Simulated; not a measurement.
# ZnSiP2: structures and pressure

All numbers below come from DFT PBE, scalar-relativistic, plane waves, PAW. Settings: cutoff 420 eV, Γ-centred meshes no coarser than 0.19 Å⁻¹ for metals and 0.3 Å⁻¹ for insulators (2π included), Gaussian smearing.

These are static lattice energies at zero pressure. Larger cells and other orderings weren't all tried, so the list isn't exhaustive. For metals, differences of a few meV/atom aren't resolved.  Against the elements the lowest lies at -0.34 eV/atom.

3 of the 4 relaxed structures, chosen for unlike contacts. Contacts of a pair count up to 1.25 times its shortest distance.

```csv
cell,type or group,contacts,shortest Zn–P (Å),V (Å³/atom),gap on mesh (eV),ΔE (meV/atom)
A,layered alpha-NaFeO2,Zn: 6 P; Si: 6 P; P: 3 Zn + 3 Si,2.59,15.80,0.00,350
B,C2/c,Zn: 2 Zn + 6 P; Si: 2 Si + 4 P; P: 3 Zn + 2 Si,2.62,17.31,0.00,368
C,I-42d,Zn: 4 P; Si: 4 P; P: 2 Zn + 2 Si,2.38,19.33,1.36,0
```

With H = E + PV at fixed volumes, which structure takes over first under pressure?

Enthalpies over C in meV/atom, with 1 GPa Å³ = 6.24 meV:

```csv
P (GPa),A,B
0,350,368
8,174,267
25,-201,52
```

A (layered alpha-NaFeO2) crosses zero first, at 350 / (6.24 × 3.53) = 16 GPa. This holds only while the pressure stays small beside the bulk moduli; compression, and phases that weren't computed, would shift it.

Cost: 11 of the runs behind this (inputs of 2 to 8 atoms) took 1.4 s to 6.4 min of wall time each (median 60 s), on 1 to 2 threads of various Arm Neoverse and Intel Xeon processors (where recorded). Launch command of the longest: `dft run input.yaml --threads 1 --pin off --max-ram 2560MiB --backend cpu --events-out ev --progress --plain --runs-dir out`. Some hosts were shared with other jobs. The program was a development build.
